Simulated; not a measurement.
## Symmetry broken, then relaxed in AlN

Theory: DFT PBE, scalar-relativistic, plane waves, PAW. The runs took a 420 eV cutoff, a Γ-centred 8×8×6 mesh and Gaussian smearing (0.05 eV). No spin polarisation. Energies are free energies at this smearing, counted from the undisturbed cell; pressure is positive in compression.

The undisturbed cell (relaxed at this level; this zinc-blende form isn't the usual structure):

```
Al N
1.0
     0.00000   -2.20159   -2.20159
     0.00000    2.20159   -2.20159
     4.40317    0.00000    0.00000
Al N
2 2
Cartesian
  2.2016 0.0000 -2.2016
  0.0000 0.0000 0.0000
  1.1008 1.1008 -1.1008
  3.3024 -1.1008 -1.1008
```

The atoms are displaced (Å, in the unstrained cell):

```
atom ux uy uz
 Al1  -0.205   0.102  -0.078
 Al2   0.205  -0.102   0.078
  N3  -0.221   0.236   0.102
  N4   0.221  -0.236  -0.102
```

The atoms are then relaxed in that fixed cell.

Q: Does the relaxation return to the undisturbed structure?

A: Yes (up to a choice of domain or origin): same space group and volume, and an energy 0.0 meV/atom from it. The disturbance itself cost 1124.8 meV/atom. The final space group reads F-43m (tolerance 0.05 Å) and the volume changes by 0.00 %.

Final structure:

```yaml
crystal:
  lattice:
    - [0.00000, -2.20159, -2.20159]
    - [0.00000, 2.20159, -2.20159]
    - [4.40317, 0.00000, 0.00000]
  atoms:
    - { symbol: Al, position: [0.50000, 0.50002, 0.49999] }
    - { symbol: Al, position: [0.99998, 0.99999, 0.00000] }
    - { symbol: N, position: [0.00000, 0.50000, 0.25000] }
    - { symbol: N, position: [0.50002, 0.00000, 0.75001] }
```

The relaxation, step by step (energy from the first step):

| step | ΔE (meV/atom) | largest force component (eV/Å) | pressure (GPa) |
| --- | --- | --- | --- |
| 1 | 0.0 | 10.525 | n/a |
| 2 | -792.0 | 4.869 | n/a |
| 3 | -1123.8 | 0.253 | n/a |
| 4 | -1124.8 | 0.002 | n/a |
| 5 | -1124.8 | 0.002 | n/a |

Cost: 3 runs of about 0.7 core-minutes in all, on Intel Xeon Platinum 8488C (Sapphire Rapids) (shared hosts).